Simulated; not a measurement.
## Zone-centre phonons of Ti3AlC at 8 GPa: input and output

Level of theory: DFT PBEsol, scalar-relativistic, plane waves, PAW.

Launched with:
```bash
dft run input.yaml --threads 2 --pin off --max-ram 7168MiB --backend cpu --events-out ev --progress --plain --runs-dir out
```

Input (bare energies are in eV):
```yaml
crystal:
  lattice:
    - [4.0817438016, 0.0, 0.0]
    - [0.0, 4.0817438016, 0.0]
    - [0.0, 0.0, 4.0817438016]
  atoms:
    - { symbol: Ti, position: [0.5, 0.5, 0.0] }
    - { symbol: Ti, position: [0.5, 0.0, 0.5] }
    - { symbol: Ti, position: [0.0, 0.5, 0.5] }
    - { symbol: Al, position: [0.0, 0.0, 0.0] }
    - { symbol: C, position: [0.5, 0.5, 0.5] }
basis:
  ecutwfc: 420
kpoints:
  mp_grid: { grid: [10, 10, 10] }
hamiltonian:
  xc: pbesol
scf:
  occupations: { method: fermi_dirac, width: 0.15 }
output:
  eigenvalues: true
phonons:
  method: dfpt
  eigenvectors: true
```

Results section of the output:
```
--- Phonons (Γ-DFPT): 4 representative perturbations + reference, on 216 of 1000 k-points (Σ response iterations 13) ---
  k mesh reduced under 8 symmetry operations, with k and −k counted as one. Each operation leaves every solved displacement unchanged or reverses it
  ASR residual: 2.464e-3 → 0.000e0 eV/Å²; symmetrization residual: 5.225e-6 eV/Å²
  ASR residual per site (eV/Å²): 2.46e-3 2.46e-3 2.46e-3 7.97e-6 2.40e-5
  Γ frequencies (cm⁻¹): 0.00 0.00 0.00 238.59 238.59 238.59 276.34 276.34 276.34 281.19 281.19 281.19 752.26 752.26 752.26
  non-analytic LO–TO correction: not included (Born effective charges unavailable; polar crystals: no LO–TO splitting at Γ)
```

The run took 52 s on 2 threads of Intel(R) Xeon(R) 6975P-C (Granite Rapids), with other jobs on the host, peak memory 1.8 GiB.

In a metal, frequencies and elastic constants depend on the k mesh and the smearing, soft modes and shear constants most. Other phases may be more stable at this pressure.